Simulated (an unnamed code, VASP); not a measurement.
## GaN: VASP beside the unnamed code

The input INCAR:

```
SYSTEM = GaN
PREC     = Accurate       ! precision mode
ENCUT    = 600            ! plane-wave cutoff, eV
EDIFF    = 1E-6           ! SCF threshold, eV
ISMEAR   = 0              ! smearing method
SIGMA    = 0.1            ! smearing width, eV
LREAL    = .FALSE.        ! projectors in reciprocal space
LASPH    = .TRUE.         ! aspherical terms in the spheres
NELM     = 60             ! most SCF steps
ALGO     = Normal         ! electronic algorithm
ISIF     = 3              ! what is computed and relaxed
LWAVE    = .FALSE.        ! write WAVECAR
LCHARG   = .FALSE.        ! write CHGCAR
GGA      = PE             ! functional
IBRION   = 2              ! ionic algorithm
NSW      = 80             ! ionic steps
EDIFFG   = -0.05          ! ionic threshold
```

KPOINTS

```
Automatic mesh
0
G
  6 6 6
  0 0 0
```

The input POSCAR:

```
GaN
1.0
    0.0000000000      2.5510671573      2.5510671573
    2.5510671573      0.0000000000      2.5510671573
    2.5510671573      2.5510671573      0.0000000000
Ga N
1 1
Direct
    0.0000000000      0.0000000000      0.0000000000
    0.7500000000      0.7500000000      0.7500000000
```

Input for the unnamed code:

```yaml
crystal:
  lattice:
    - [0.0, 2.5510671573, 2.5510671573]
    - [2.5510671573, 0.0, 2.5510671573]
    - [2.5510671573, 2.5510671573, 0.0]
  atoms:
    - { symbol: Ga, position: [0.0, 0.0, 0.0] }
    - { symbol: "N", position: [0.75, 0.75, 0.75] }
basis:
  ecutwfc: 420
kpoints:
  mp_grid: { grid: [6, 6, 6] }
hamiltonian:
  xc: pbe
scf:
  occupations: { method: gaussian, width: 0.1 }
output:
  forces: true
  stress: true
  eigenvalues: true
relax:
  adjacent_minimum: "off"
  f_tol: 0.05
  max_steps: 60
  cell: { stress_tol: 0.5 }
```

Alike in both runs: task relaxation of cell and atoms; functional PBE; k mesh 6 × 6 × 6; occupations gaussian, width 0.1 eV; no spin polarisation.

|  | VASP | unnamed code |
| --- | --- | --- |
| version | VASP 6.6.1 | unnamed code |
| potentials or method | VASP PAW PBE potentials, release 64 (Ga_d, N) | scalar-relativistic, plane waves, PAW |
| plane-wave cutoff (eV) | 600 | 420 |
| valence electrons in the cell | 18 | 18 |

VASP gave:

```
gap on the k mesh at the Fermi level, each at its own relaxed structure (eV) : 1.55
relaxed volume (Å³/atom)                                                     : 11.76
relaxed cell length with the largest relative difference (Å)                 : 3.216
energy change over the relaxation (meV/atom)                                 : -559
```

Q: Which values does the unnamed code return?

A: gap on the k mesh at the Fermi level, each at its own relaxed structure (eV): 1.53; relaxed volume (Å³/atom): 11.79; relaxed cell length with the largest relative difference (Å): 3.218; energy change over the relaxation (meV/atom): -561.

Caveats: the volume moved by over 15 % (VASP).

Time and hardware:

- unnamed code: 1.7 s of wall time on 2 threads of an AMD EPYC 9R45 (Zen 5), started by `dft run input.yaml --threads 2 --pin off --max-ram 5120MiB --backend cpu --events-out ev --progress --plain --runs-dir out`.

Each time is that of a single run on a host shared with other jobs, which can slow it. The unnamed code's time covers its whole relaxation, of 6 steps. The unnamed code was a development build. These times show the scale of the cost.
